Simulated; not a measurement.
45Sc fingerprints of the forms of LaSc₃B₄O₁₂

Computed with an electronic-structure code: DFT, r2SCAN, plane waves and PAW, scalar-relativistic, 500 eV cutoff. Q(45Sc) = -220.0 mb, I = 7/2. The cells come from the COD and the Materials Project (computed, not necessarily observed phases), with the atoms as given or relaxed (PBE, cell held). Forces reach 0.3 eV/Å in them. Spin–orbit coupling is left out, which moves gradients at and beside heavy atoms (La) by some per cent and at some sites by far more.

**Question.** Rank the structures by their largest 45Sc |C_Q|, smallest first.
A. C2/c, 40 atoms in the cell run; Sc sites: (1) 6 O at 2.06–2.13 Å. (2) 6 O at 2.04–2.13 Å.
B. R32, 20 atoms in the cell run; Sc site: 6 O at 2.06–2.13 Å

**Answer.** B (8.29 MHz), A (12.1 MHz).

Of two timed runs behind this, the shorter took 31 s of wall time and the longer 2.2 min, on one thread of AMD EPYC 9R45 (Zen 5) or Intel Xeon 6975P-C (Granite Rapids). Shared hosts; development build.
